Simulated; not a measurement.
# Cu3Pd (P4/mmm): further runs

The runs below take Cu3Pd through phonons, elastic constants, with PBEsol.

Everything below comes from runs of the program. Logs are shortened: lines on timing, memory, paths and dates and some standing lists are left out, and cuts for length are marked.

## 1. Starting point

It takes space group P4/mmm (No. 123, tetragonal). The conventional cell has a = 3.697 Å, b = 3.697 Å, c = 3.659 Å, α = 90.00°, β = 90.00°, γ = 90.00°. Pd (site symmetry 4/mmm) is surrounded by 12 Cu at 2.60 to 2.61 Å. Around Cu (site symmetry 4/mmm) lie 8 Cu at 2.60 Å and 4 Pd at 2.61 Å. Cu (site symmetry mmm) has 4 Pd at 2.60 Å and 8 Cu at 2.60 to 2.61 Å as nearest neighbours.

## 2. Phonons, PBEsol

input.yaml

```yaml
crystal:
  lattice:
    - [3.697, 0.0, 0.0]
    - [0.0, 3.697, 0.0]
    - [0.0, 0.0, 3.659]
  atoms:
    - { symbol: Pd, position: [0.0, 0.0, 0.0] }
    - { symbol: Cu, position: [0.5, 0.5, 0.0] }
    - { symbol: Cu, position: [0.5, 0.0, 0.5] }
    - { symbol: Cu, position: [0.0, 0.5, 0.5] }
hamiltonian:
  xc: pbesol
  pseudopotentials: { kind: paw }
kpoints:
  mp_grid: { grid: [6, 6, 6] }
scf:
  occupations: { method: fermi_dirac, width: 0.05 }
phonons:
  method: dfpt
```

Potentials or basis: built-in PAW.

On the command line:

```bash
$ dft run input.yaml --threads 2 --pin off --max-ram 5632MiB --backend cpu --events-out ev --progress --plain --runs-dir out
```

The log of the run:

```text
Warning: RAYON_NUM_THREADS=2 ignored (pool sized by the plan → 2); use --threads N
zone centre: on kpoints.mp_grid the ground state, and the responses unless they are solved on pairs of k-points, stand on 64 of the mesh's 216 k-points, reduced under 8 symmetry operations, with k and −k counted as one. Each operation leaves every solved displacement unchanged or reverses it
Engine: dft, x86_64-unknown-linux-gnu
Pseudopotentials: kind: paw
Pseudopotential: Pd, paw, valence charge 18, recommended cutoff 420 eV (normal), Pd.paw
Pseudopotential: Cu, paw, valence charge 19, recommended cutoff 420 eV (normal), Cu.paw
Functional definition: PBEsol
  exchange = pbesol_x
  correlation = pbesol_c
Crystal: 4 atoms, lattice volume = 50.011 Å³
Basis set: ecut = 420 eV, 981 PW (Γ), exchange–correlation on 50×50×50 points (8 copies of the dense FFT grid, shifted against one another)
Bands: 45, of which v1, the nominal top of the filled ones, is band 38 counted from 1 (37 counted from 0)
Symmetry: 16 space group operations
k-points: 64 of 216 (irreducible under 8 space group operations)
Non-local potential: Pd, projectors of the file, l = 0: 2, l = 1: 2, l = 2: 2, l = 3: 1
Non-local potential: Cu, projectors of the file, l = 0: 3, l = 1: 2, l = 2: 3, l = 3: 1
PAW form: soft (Blöchl's): semilocal exchange-correlation on the pseudo side does not see the compensation charge
PAW frozen core: Pd, regenerated for the run's functional, and the local potential with it (the file was generated under x = pbe(κ = 0.804, μ = 0.2195149727645171), c = pbe(β = 0.06672455060314922))
PAW frozen core: Cu, regenerated for the run's functional, and the local potential with it (the file was generated under x = pbe(κ = 0.804, μ = 0.2195149727645171), c = pbe(β = 0.06672455060314922))
PAW one-centre angular grid: Pd, 590 points (default); XC on 64 Gauss nodes
PAW one-centre angular grid: Cu, 590 points (default); XC on 64 Gauss nodes
Initial density: superposition of atomic densities (neutral atoms: chi_scale 0, normalization atom), corrected by the library's trained network
Initial wavefunctions: pseudopotential atomic-orbital guess
Functional: x = pbesol(κ = 0.804, μ = 0.12345679012345678), c = pbesol(β = 0.046)
SCF iter   1: F=—  HF=-26673.369598 eV  |F-HF|=—  |Δ(HF+E_count)|=         —  Δρ=1.93e-2  dr2=1.03e-1  ethr=1.77e-3  ⟨swp⟩=6.3  Hψ=10244  notcnv=0  defer=3
preconditioner: auto → Kerker (q_TF=auto, 2.919 Å⁻¹)  [metal: Δε(μ)=0.082 eV  Ē_g=9.681 eV  σ=0.050 eV  W_gap=0.39  n_scr=18 (ndim 8)  ℏωp=34.4 eV  f_vac=0.000  D(μ)=1.45/eV (n_scr^D=6)]
SCF iter   2: F=—  HF=-26673.348052 eV  |F-HF|=—  |Δ(HF+E_count)|=   2.15e-2  Δρ=3.01e-3  dr2=3.49e-3  ethr=1.38e-4  ⟨swp⟩=2.0  Hψ=4888  notcnv=0  defer=122
SCF iter   3: F=—  HF=-26673.346693 eV  |F-HF|=—  |Δ(HF+E_count)|=   1.36e-3  Δρ=2.32e-3  dr2=1.99e-3  ethr=4.66e-6  ⟨swp⟩=2.4  Hψ=4641  notcnv=0  defer=122
SCF iter   4: F=—  HF=-26673.346055 eV  |F-HF|=—  |Δ(HF+E_count)|=   6.38e-4  Δρ=3.12e-4  dr2=5.77e-5  ethr=2.65e-6  ⟨swp⟩=2.2  Hψ=3540  notcnv=0  defer=122
SCF iter   5: F=—  HF=-26673.346116 eV  |F-HF|=—  |Δ(HF+E_count)|=   6.08e-5  Δρ=1.35e-4  dr2=1.03e-5  ethr=7.69e-8  ⟨swp⟩=2.0  Hψ=4116  notcnv=0  defer=122
SCF iter   6: F=—  HF=-26673.346118 eV  |F-HF|=—  |Δ(HF+E_count)|=   1.82e-6  Δρ=4.74e-5  dr2=1.20e-6  ethr=1.38e-8  ⟨swp⟩=2.4  Hψ=4483  notcnv=0  defer=122
SCF iter   7: F=—  HF=-26673.346114 eV  |F-HF|=—  |Δ(HF+E_count)|=   3.41e-6  Δρ=3.83e-5  dr2=6.03e-7  ethr=1.60e-9  ⟨swp⟩=2.0  Hψ=4952  notcnv=0  defer=122
SCF iter   8: F=—  HF=-26673.346114 eV  |F-HF|=—  |Δ(HF+E_count)|=   1.33e-7  Δρ=1.25e-5  dr2=9.43e-8  ethr=8.04e-10  ⟨swp⟩=2.0  Hψ=3932  notcnv=0  defer=122
SCF iter   9: F=—  HF=-26673.346114 eV  |F-HF|=—  |Δ(HF+E_count)|=   2.00e-8  Δρ=2.22e-6  dr2=3.84e-9  ethr=1.26e-10  ⟨swp⟩=2.4  Hψ=4199  notcnv=0  defer=122
SCF iter  10: F=—  HF=-26673.346114 eV  |F-HF|=—  |Δ(HF+E_count)|=   1.10e-9  Δρ=1.08e-6  dr2=6.61e-10  ethr=5.11e-12  ⟨swp⟩=2.0  Hψ=4059  notcnv=0  defer=122
SCF iter  11: F=—  HF=-26673.346114 eV  |F-HF|=—  |Δ(HF+E_count)|=  1.35e-10  Δρ=3.68e-7  dr2=5.14e-11  ethr=1.00e-12  ⟨swp⟩=2.1  Hψ=4023  notcnv=0  defer=122
SCF iter  12: F=-26673.346114 eV  HF=-26673.346114 eV  |F-HF|=7.28e-12  |Δ(HF+E_count)|=  2.91e-11  Δρ=9.40e-8  dr2=2.90e-12  ethr=1.00e-12  ⟨swp⟩=8.8  Hψ=14394  notcnv=0
SCF 1 converged in 12 iterations: F = -26673.346114 eV  dr2 = 2.90e-12
DFPT response loops at Γ: preconditioner auto → Kerker (q_TF=auto, 2.919 Å⁻¹) (partly filled bands, converged f_vac=0.000); β = 1.00, the filter's whole step (`scf.mixing.beta` (0.50) is not read by the response loops under this deck's `scf.mixing.preconditioner`; to damp them name `kerker` or `kerker_dos`, under which they read `scf.mixing.beta`, and type it under 1.00, their step now; both keys bind the ground state too); Broyden in place of MSR1
SCF converged after 12 iterations
Free energy (F): -26673.346114 eV
Harris-Foulkes:  -26673.346114 eV  (|F-HF|=7.28e-12)
Internal energy: -26673.333311 eV  (E = F + TS)
E sigma→0 (E₀):  -26673.339712 eV
Entropy (-TS):   -0.012803 eV (-3.201 meV/atom)
Fermi energy:    17.392780 eV
--- Per-component energies (eV) ---
  E_band       = -1197.626681
  E_kinetic    = 1414.885815
  E_local      = -13994.872825  (includes V_loc(G=0)·N_el)
  E_nonlocal   = 1397.281158
  E_hartree    = 6113.070523
  E_xc         = -434.702128
  E_vxc        = -557.268607  (∫ρ·V_xc dr)
  E_paw        = -8567.030319  (= ΣΔE_a)
  E_vpaw       = -1683.794104  (= ΣTr[D̂ρ^β])
  E_aug_tail   = 0.000956  (compensation charges beyond the density's cutoff)
  E_ewald      = -12602.887620
  E_core_change = 0.921131  (= ΣΔE_core)
  E_smearing   = -0.012803  (= −TS)
  E_closure    = -0.000000  (closes the sum)
  Σ components = -26673.346114   (vs F -26673.346114, Δ=0.00e0)
--- Band table (eV; the first three rows and the last of 64) ---
  k-point 0: bands = ["-94.4440", "-94.4257", "-94.4205", "-66.7175", "-52.0117", "-51.9992", "-51.9992", "-51.9454", "-51.9454", "-51.9338", "-51.9290", "-51.9283", "-51.9283", "-32.4728", "-32.4728", "-32.4708", "8.7046", "12.2500", "12.2560", "12.9942", "13.0001", "13.0001", "13.1089", "14.7190", "14.7190", "14.7759", "15.6174", "15.6645", "16.1317", "16.2375", "16.2527", "16.2527", "16.5951", "16.6046", "16.9928", "17.0429", "17.0429", "19.3726", "19.3726", "19.5862", "25.6169", "25.6585", "25.9026", "29.4399", "29.4399"]
  k-point 1: bands = ["-94.4437", "-94.4260", "-94.4205", "-66.7175", "-52.0090", "-51.9970", "-51.9970", "-51.9474", "-51.9474", "-51.9339", "-51.9318", "-51.9285", "-51.9285", "-32.4730", "-32.4728", "-32.4728", "9.0462", "12.3825", "12.4110", "13.0941", "13.1135", "13.1135", "13.2105", "14.6619", "14.8069", "14.8069", "15.5715", "15.6519", "15.8727", "15.8727", "16.0420", "16.2377", "16.4226", "16.4949", "16.5621", "16.5621", "16.9859", "18.1423", "20.3515", "20.3515", "25.5982", "25.6724", "27.9628", "28.8836", "28.9780"]
  k-point 2: bands = ["-94.4429", "-94.4268", "-94.4205", "-66.7174", "-52.0030", "-51.9918", "-51.9918", "-51.9523", "-51.9523", "-51.9381", "-51.9341", "-51.9288", "-51.9288", "-32.4774", "-32.4729", "-32.4729", "10.0195", "12.3715", "12.7904", "13.3585", "13.4487", "13.4487", "13.5252", "14.3686", "14.9838", "14.9838", "15.0758", "15.0758", "15.3401", "15.6985", "15.7638", "15.8063", "16.0025", "16.0025", "16.2381", "16.3099", "16.3888", "16.9733", "22.2404", "22.2404", "25.4493", "25.8467", "26.8767", "26.8767", "27.9517"]
  k-point 63: bands = ["-94.4425", "-94.4239", "-94.4239", "-66.7169", "-52.0378", "-51.9738", "-51.9738", "-51.9665", "-51.9611", "-51.9575", "-51.9200", "-51.9200", "-51.9132", "-32.4781", "-32.4781", "-32.4771", "12.1014", "12.1014", "12.1067", "13.1249", "14.4858", "14.5586", "14.6697", "14.6697", "14.7120", "14.7534", "14.8005", "14.8005", "16.1235", "16.1235", "16.1356", "16.5359", "16.5392", "16.5455", "16.5455", "16.6648", "16.7070", "17.2088", "17.2088", "17.2255", "22.2839", "22.3290", "22.3290", "22.9941", "36.8974"]
--- Phonons (Γ-DFPT): 7 representative perturbations + reference, on 64 of 216 k-points (Σ response iterations 28) ---
  k mesh reduced under 8 symmetry operations, with k and −k counted as one. Each operation leaves every solved displacement unchanged or reverses it
  ASR residual: 8.401e-5 → 0.000e0 eV/Å²; symmetrization residual: 2.285e-5 eV/Å²
  ASR residual per site (eV/Å²): 8.40e-5 4.15e-5 4.96e-5 4.96e-5
  Γ frequencies (cm⁻¹): 0.00 0.00 0.00 144.50 144.50 147.63 174.33 174.33 176.32 234.69 234.69 236.80
  non-analytic LO–TO correction: not included (Born effective charges unavailable; polar crystals: no LO–TO splitting at Γ)
```

Run time: 2.5 min. Hardware: 2 threads of AMD EPYC, shared host; peak memory 0.8 GiB.

What came out:

| Property | Result |
| --- | --- |
| Free energy | -26673.3461 eV |
| Band gap on the k mesh | none (metal or under the smearing width) |
| Highest phonon frequency at Γ | 237 cm⁻¹ |

Levels at points of the mesh, in eV from the Fermi level:
| k point | band 35 | band 36 | band 37 | band 38 | band 39 | band 40 | band 41 | band 42 |
| --- | --- | --- | --- | --- | --- | --- | --- | --- |
| (0.00, 0.00, 0.00) | -0.40 | -0.35 | -0.35 | 1.98 | 1.98 | 2.19 | 8.22 | 8.27 |
| (0.00, 0.00, -0.50) | -1.46 | -1.18 | -1.15 | -0.43 | 6.98 | 6.98 | 7.19 | 7.19 |
| (0.00, -0.50, 0.00) | -1.48 | -1.14 | -1.13 | -0.37 | 6.90 | 7.08 | 7.10 | 7.26 |
| (0.00, -0.50, -0.50) | -1.55 | -1.55 | 0.08 | 0.08 | 1.16 | 1.27 | 9.27 | 10.57 |
| (-0.50, 0.00, 0.00) | -1.48 | -1.14 | -1.13 | -0.37 | 6.90 | 7.08 | 7.10 | 7.26 |
| (-0.50, 0.00, -0.50) | -1.55 | -1.55 | 0.08 | 0.08 | 1.16 | 1.27 | 9.27 | 10.57 |
| (-0.50, -0.50, 0.00) | -1.58 | -1.58 | 0.03 | 0.03 | 1.09 | 1.22 | 9.41 | 10.76 |
| (-0.50, -0.50, -0.50) | -0.85 | -0.73 | -0.69 | -0.18 | -0.18 | -0.17 | 4.89 | 4.94 |

Phonon frequencies in cm⁻¹ (negative: imaginary):
```
              q point                                frequencies
(0.000, 0.000, 0.000)  0 0 0 144 144 148 174 174 176 235 235 237
```

Caveat: the PAW data sets come from PBE, with cores solved anew for the run's functional, which leaves a small shift of forces and pressure.

## 3. Elastic constants, PBEsol

Changes to input.yaml since step 2:

```diff
@@ -17,3 +17,7 @@
   occupations: { method: fermi_dirac, width: 0.05 }
-phonons:
-  method: dfpt
+output:
+  forces: true
+  stress: true
+elastic:
+  mode: clamped_ion
+  stencil: two_point
```

Potentials or basis: built-in PAW.

On the command line:

```bash
$ dft run input.yaml --threads 2 --pin off --max-ram 5632MiB --backend cpu --events-out ev --progress --plain --runs-dir out
```

Wall time 72 s (2 threads of AMD EPYC, shared host); peak memory 0.53 GiB.

The run converged. Its results:

- Free energy: -26673.3461 eV
- Pressure: -4.3 GPa
- Band gap on the k mesh: none (metal or under the smearing width)
- Voigt bulk modulus: 155 GPa

Stress tensor (GPa, compression positive):
```
-4.47  0.00  0.00
 0.00 -4.47  0.00
 0.00  0.00 -3.81
```

Levels at points of the mesh, in eV from the Fermi level:
```csv
k point,band 36,band 37,band 38,band 39,band 40,band 41
"(0.00, 0.00, 0.00)",-0.35,-0.35,1.98,1.98,2.19,8.22
"(0.00, 0.00, -0.50)",-1.18,-1.15,-0.43,6.98,6.98,7.19
"(0.00, -0.50, 0.00)",-1.14,-1.13,-0.37,6.90,7.08,7.10
"(0.00, -0.50, -0.50)",-1.55,0.08,0.08,1.16,1.27,9.27
"(-0.50, -0.50, 0.00)",-1.58,0.03,0.03,1.09,1.22,9.41
"(-0.50, -0.50, -0.50)",-0.73,-0.69,-0.18,-0.18,-0.17,4.89
```

Elastic tensor in Voigt notation (GPa, ions clamped, in the Cartesian axes of the cell as first typed):
```
199 129 135   0   0   0
129 199 135   0   0   0
135 135 200   0   0   0
  0   0   0  72   0   0
  0   0   0   0  72   0
  0   0   0   0   0  63
```

Caveat: the cell is more than 3 GPa from zero pressure, which shifts response properties; elastic constants of metals need much finer meshes, so these are rough; the PAW data sets come from PBE, with cores solved anew for the run's functional, which leaves a small shift of forces and pressure.
